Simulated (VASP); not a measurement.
Crystal: Eu2O3.

```
CELL_PARAMETERS angstrom
3.78830 0.00000 0.00000
-1.89415 3.28076 0.00000
0.00000 0.00000 5.82084
ATOMIC_POSITIONS crystal
Eu 0.33333 0.66667 0.24244
Eu 0.66667 0.33333 0.75756
O 0.33333 0.66667 0.65110
O 0.66667 0.33333 0.34890
O 0.00000 0.00000 0.00000
```

Measurements of this composition are mostly on another form, of space group No. 206.

```yaml
Program: VASP 6.6.1
Task: relaxation of cell and atoms
Functional: PBEsol
Dispersion: D4
Potentials_or_basis: VASP PAW PBE potentials, release 64 (Eu, O)
Cutoff: 600 eV
k_mesh: 6 × 6 × 4
Occupations: fermi-dirac, width 0.05 eV
Spin: collinear spin, ferromagnetic start
Starting_moments: "[7.0, 7.0, 0.0, 0.0, 0.0] μB"
```

At the start: pressure -6.1 GPa; volume 14.47 Å³/atom.

Task: How do energy, volume and symmetry change on relaxing?

Result: Over 11 steps the energy falls by 13.1 meV/atom and the volume is 13.83 Å³/atom (-4.4 %); space group P-3m1 (No. 164, to 0.05 Å); moment 12.00 μB per cell.

The path:
```
step  energy change (eV)  largest force (eV/Å)  pressure (GPa)  volume (Å³)
   1              0.0000                0.2516           -6.10        72.34
   2             -0.0122                0.4978            6.22        66.73
   3             -0.0635                0.1231           -0.12        69.30
   4             -0.0635                0.1303            0.03        69.24
   5             -0.0653                0.0523            0.12        69.09
   6             -0.0654                0.0305            0.06        69.05
   7             -0.0654                0.0228            0.14        69.04
   8             -0.0654                0.0255            0.16        69.04
   9             -0.0655                0.0251           -0.12        69.17
  10             -0.0655                0.0243           -0.10        69.15
  11             -0.0656                0.0057           -0.02        69.15
```

Final structure:
```
Eu O
1.0
     3.72668    0.00000    0.00000
    -1.86334    3.22740    0.00000
     0.00000    0.00000    5.74904
Eu O
2 3
Direct
  0.33333 0.66667 0.24264
  0.66667 0.33333 0.75736
  0.33333 0.66667 0.64918
  0.66667 0.33333 0.35082
  0.00000 0.00000 0.00000
```

Caveat: the PAW data sets were made with another functional, which shifts forces and pressure a little; without U or exact exchange the f levels are misplaced, which can close gaps and shift moments and volumes; pairwise dispersion overbinds metals, which lowers pressure and volume.

The PBEsol+D4 cell relaxation behind this (5 atoms in its input) took 19 min on one MPI rank of Intel Xeon 6975P-C (Granite Rapids). Launch command: `mpirun -np 1 vasp_std > vasp.out`. The host was shared, so the time is rough.
